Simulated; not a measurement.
(CH3)2Te in its lowest state found on the top face of a (111) slab of Al (Fm-3m (No. 225)), 3 planes, outer planes Al (top) and Al (bottom); 1 a cell of 61.82 Å², its atoms last:

```
CELL_PARAMETERS angstrom
8.44864 0.00000 0.00000
-4.22432 7.31673 0.00000
0.00000 0.00000 24.41076
ATOMIC_POSITIONS crystal
Al 0.22222 0.11111 0.32772
Al 0.22222 0.44444 0.32772
Al 0.22222 0.77778 0.32772
Al 0.55556 0.11111 0.32772
Al 0.55556 0.44444 0.32772
Al 0.55556 0.77778 0.32772
Al 0.88889 0.11111 0.32772
Al 0.88889 0.44444 0.32772
Al 0.88889 0.77778 0.32772
Al 0.44501 0.22229 0.42429
Al 0.44592 0.55588 0.42482
Al 0.44539 0.88988 0.42472
Al 0.77794 0.22258 0.42466
Al 0.77769 0.55480 0.42495
Al 0.78012 0.88951 0.42527
Al 0.10985 0.22000 0.42506
Al 0.11046 0.55541 0.42499
Al 0.10947 0.88915 0.42521
Al 0.66521 0.33235 0.52696
Al 0.66732 0.66717 0.52228
Al 0.66711 0.00069 0.52059
Al 0.00030 0.33486 0.52222
Al 0.00154 0.66798 0.52092
Al 0.00095 0.00158 0.52244
Al 0.33368 0.33423 0.52021
Al 0.33465 0.66788 0.52123
Al 0.33455 0.00141 0.52151
C 0.44135 0.32982 0.66619
Te 0.70864 0.38063 0.64092
C 0.65124 0.11160 0.66669
H 0.42745 0.31003 0.71061
H 0.43236 0.44985 0.65404
H 0.33873 0.20889 0.64412
H 0.63023 0.09843 0.71108
H 0.76972 0.09919 0.65502
H 0.52978 0.01075 0.64442
```

Computed with an electronic-structure code, DFT PBE+D3(BJ), scalar-relativistic, plane waves, PAW. Plane waves to 420 eV, a k mesh through Γ of 3×3×1 on the computed 36-atom cell and Gaussian smearing (0.10 eV); no spin polarisation. The cell repeats along c with a dipole correction in the vacuum.

The clean top face has a work function of 3.76 eV. Adsorption changes the slab's dipole along +c by Δp = +0.3474 e·Å a cell (+1.67 D an adsorbate).

(1) What change of work function does the Helmholtz equation give?

(2) How does that compare with the calculation?

(3) What does the sign say about the electrons?

Spin-orbit coupling is left out, which matters for the bands of heavy elements.

Results:

(1) A sheet of dipoles makes a step in an electron's potential energy of −e·Δp/(ε0·A), and e/ε0 = 180.95 eV·Å for Δp in e·Å: −180.95 × (0.3474)/61.82 = -1.02 eV. This is the change of φ(top) − φ(bottom). If the bottom face is unmoved, φ(top) becomes 2.74 eV.

(2) φ(top) changes by -1.00 eV and φ(bottom) by +0.02 eV, so their difference changes by -1.02 eV. The bottom face hardly moves.

(3) The change of dipole points out of the surface, so the work function falls. The molecule's own dipole can set this sign. Δp also holds the adsorbate's own dipole and the moves of the surface atoms, so it isn't a charge transfer alone.

Wall-clock times, where recorded: PBE+D3(BJ) cell relaxation, 2.6 s on 2 threads; PBE+D3(BJ) single point (3 runs, 9 to 36 atoms), 7 to 28 s each on 4 threads; PBE+D3(BJ) relaxation (5 runs, 9 to 36 atoms), 14 s to 13 min each on 4 threads. They ran on various AMD EPYC and Intel Xeon processors. Launch command of the longest: `dft run input.yaml --threads 4 --pin off --max-ram 10240MiB --backend cpu --events-out ev --progress --plain --runs-dir out`. This isn't a like-for-like benchmark. The hosts were shared with other jobs. The program was a development build.
